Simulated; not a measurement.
## How the vibrations of W change with volume

Theory: DFT PBE, scalar-relativistic, plane waves, PAW. Settings: 420 eV plane-wave cutoff, Γ-centred 20×20×20 mesh, Fermi-Dirac smearing of 0.15 eV. No spin polarisation. Phonons by linear response, acoustic sum rule imposed.

Equilibrium structure at this level:
```yaml
crystal:
  lattice:
    - [-1.59189, 1.59189, 1.59189]
    - [1.59189, -1.59189, 1.59189]
    - [1.59189, 1.59189, -1.59189]
  atoms:
    - { symbol: W, position: [0.00000, 0.00000, 0.00000] }
```

In a metal, frequencies depend on the k mesh and the smearing, soft modes most. Some empty bands missed the eigensolver's threshold. Spin–orbit coupling is left out, which matters for heavy elements.

Cells at 0.98 and 1.02 times the equilibrium volume were relaxed in shape and atoms as far as symmetry leaves them free; γ = −d ln ν / d ln V, modes matched by rank. Linear response on a 2×2×2 q mesh; q in fractions of the reciprocal vectors.

Problem. Give the frequencies (cm⁻¹) at the three volumes and the mode Grüneisen parameters.

Solution.
```json
{"q": "0.00 0.00 -0.50", "0.98 V": "136", "V": "130", "1.02 V": "124", "γ": "2.36", "degeneracy": "1"}
{"q": "0.00 0.00 -0.50", "0.98 V": "147", "V": "144", "1.02 V": "141", "γ": "0.98", "degeneracy": "1"}
{"q": "0.00 0.00 -0.50", "0.98 V": "225", "V": "215", "1.02 V": "205", "γ": "2.27", "degeneracy": "1"}
{"q": "-0.50 -0.50 -0.50", "0.98 V": "180", "V": "172", "1.02 V": "164", "γ": "2.31", "degeneracy": "3"}
```

Problem. What pressures hold the two strained cells, and what bulk modulus follows?

Solution. 6.38 GPa at 0.98 V and -5.75 GPa at 1.02 V, so B = −dP/d ln V ≈ 303 GPa.

Wall time of the runs, where recorded: PBE single point (2 runs), 2.7 s each; PBE cell relaxation, 12 s; PBE phonon run (3 runs), 77 to 81 s each. They ran on one thread of Arm Neoverse V1. Launch command: `dft run input.yaml --threads 1 --pin off --max-ram 3072MiB --backend cpu --events-out ev --progress --plain --runs-dir out`. The times give a sense of scale, and aren't a controlled comparison. The hosts were shared, and the program was a development build.
